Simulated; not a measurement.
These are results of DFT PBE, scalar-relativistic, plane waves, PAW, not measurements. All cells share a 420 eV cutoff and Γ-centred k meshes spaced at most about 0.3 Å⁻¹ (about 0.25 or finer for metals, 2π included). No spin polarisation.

Each guess is relaxed in cell and atoms at zero pressure, on a coarse mesh first where it starts far from rest and then on a converged one. The steps can't lower the symmetry of the start, but it can rise. Energies are static (0 K, no zero-point motion).

Two unrelaxed guesses for La3AlN:

A.

```yaml
crystal:
  lattice:
    - [5.61165, 0.00000, 0.00000]
    - [-2.80582, 4.85983, 0.00000]
    - [0.00000, 0.00000, 4.91244]
  atoms:
    - { symbol: La, position: [0.50000, 0.00000, 0.00000] }
    - { symbol: La, position: [0.00000, 0.50000, 0.00000] }
    - { symbol: La, position: [0.50000, 0.50000, 0.00000] }
    - { symbol: Al, position: [0.00000, 0.00000, 0.00000] }
    - { symbol: N, position: [0.00000, 0.00000, 0.50000] }
```

B.

```yaml
crystal:
  lattice:
    - [3.98358, 0.00000, 0.00000]
    - [-1.99179, 3.44989, 0.00000]
    - [0.00000, 0.00000, 8.84110]
  atoms:
    - { symbol: La, position: [0.33333, 0.66667, 0.26692] }
    - { symbol: La, position: [0.33333, 0.66667, 0.73308] }
    - { symbol: La, position: [0.00000, 0.00000, 0.00000] }
    - { symbol: Al, position: [0.66667, 0.33333, 0.50000] }
    - { symbol: N, position: [0.33333, 0.66667, 0.50000] }
```

Problem. Which guess leads to the lower structure, and by how much?

Solution. B ends lower, by 0.67 eV/atom. A: P6/mmm at 26.8 Å³/atom → P6/mmm at 28.4 Å³/atom; B: P-6m2 at 24.3 Å³/atom → P-6m2 at 25.8 Å³/atom. Counting Al or La atoms around N (for each partner element, those within 1.25 times its shortest distance or 1.15 times the sum of covalent radii, where it is the nearest in units of that sum or under 1.3; a plus sign parts groups by distance over the sum of covalent radii), the end of A has N 2 and the end of B has N 2+3. End of A. Conventional cell: a = 6.704 Å, c = 3.643 Å. La is surrounded by 4 La at 3.35 Å, 2 Al at 3.35 Å, 2 La at 3.64 Å and 4 N at 3.81 Å; Al has 2 N at 1.82 Å and 6 La at 3.35 Å; around N lie 2 Al at 1.82 Å, 2 N at 3.64 Å and 12 La at 3.81 Å. End of B. Conventional cell: a = 3.544 Å, c = 11.875 Å. Around La on a site of symmetry 3m lie 1 N at 2.51 Å, 3 Al at 3.24 Å, 6 La at 3.54 Å and 3 La at 3.99 Å; around Al lie 3 N at 2.05 Å and 6 La at 3.24 Å; N is surrounded by 3 Al at 2.05 Å and 2 La at 2.51 Å; 1 more site not described.

Ends held by symmetry can be saddle points. Neither end is the lowest form computed: that has the antiperovskite type, space group Pm-3m (No. 221), is reached from a Materials Project cell and lies 0.43 eV/atom below the better end. A magnetic state wasn't ruled out in cells without spin, among them P-6m2, P6/mmm. Some types were kept out of the candidates beforehand, so the set may lack a known form.
